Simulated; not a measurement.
## ZnS: Cd on a Zn site

Computed with a plane-wave PAW code (scalar-relativistic, PAW set soft_2): PBEsol, no spin polarisation, 420 eV cutoff, k-mesh 2×2×2 shifted by half a step.

The relaxed host crystal (Kohn–Sham gap 2.09 eV):

```cif
data_structure
_symmetry_space_group_name_H-M 'P 1'
_symmetry_Int_Tables_number 1
_cell_length_a 3.7874
_cell_length_b 3.7874
_cell_length_c 3.7874
_cell_angle_alpha 60.000
_cell_angle_beta 60.000
_cell_angle_gamma 60.000
_cell_volume 38.41
loop_
_atom_site_label
_atom_site_type_symbol
_atom_site_fract_x
_atom_site_fract_y
_atom_site_fract_z
_atom_site_occupancy
Zn1 Zn 0.00000 0.00000 0.00000 1
S1 S 0.25000 0.25000 0.25000 1
```

Supercell of 32 atoms, rows of the matrix [[1,1,-3],[1,1,1],[1,-3,1]] times the cell vectors; Cd on a Zn site at (0.000, 0.000, 0.000) in fractions of the cell above. Atoms are relaxed at the host's cell.

Problem. How does the lattice relax around the defect, and where do the electrons go?

Solution. Distances from the Cd atom (Å), by shell of the perfect crystal:

| shell | perfect crystal | relaxed, charge 0 |
| --- | --- | --- |
| 4 S | 2.32 | 2.47 |

```csv
charge,gap of the cell on the mesh (eV),carriers
0,3.69,none in the bands
```

On this mesh the host's own supercell has a gap of 3.74 eV.

Formation energy of the neutral defect: 0.54 eV, taking atoms from and to the elements' standard states (no corrections for gases), so it belongs to those chemical potentials alone.

Caveats: semilocal functionals make gaps too small, which shifts levels too; small supercell, so energies and levels can be off by tenths of an eV; the atoms kept the symmetry of the start, so a distorted state could lie lower.

Cd pushes its four sulfur neighbours outward, from 2.32 to 2.47 Å, because Cd²⁺ is larger than Zn²⁺. The relaxed bond remains somewhat shorter than in bulk CdS, as expected when the surrounding ZnS lattice resists the expansion. The substitution is isovalent: both metals supply two s electrons to the bonds with sulfur and keep a filled d shell, so the neutral defect leaves no carriers in the bands.

The gap of 3.69 eV, against 3.74 eV for the host on the same mesh, gives no sign of a deep level. Both values exceed the host gap of 2.09 eV probably because the shifted mesh misses the zone centre, where ZnS has its direct gap; Cd does not widen the gap. The positive formation energy fits the weaker binding of sulfur to Cd than to Zn, together with the cost of straining the host. Since it refers to elemental Cd and Zn, it does not measure the solubility of CdS in ZnS.

Time and hardware: 4 of the runs behind this (inputs of 2 to 32 atoms) took 0.79 to 25 s of wall time each, on 8 threads of Arm Neoverse V2. Of these: PBEsol cell relaxation (2 atoms), 1.5 s; PBEsol single point (32 atoms), 6.4 s; PBEsol relaxation (32 atoms), 25 s. Launch command: `dft run input.yaml --threads 8 --pin off --max-ram 16384MiB --backend cpu --events-out ev --progress --plain --runs-dir out`. The times give a sense of scale, and aren't a controlled comparison. The machines were shared, so the times are rough. The program was a development build.
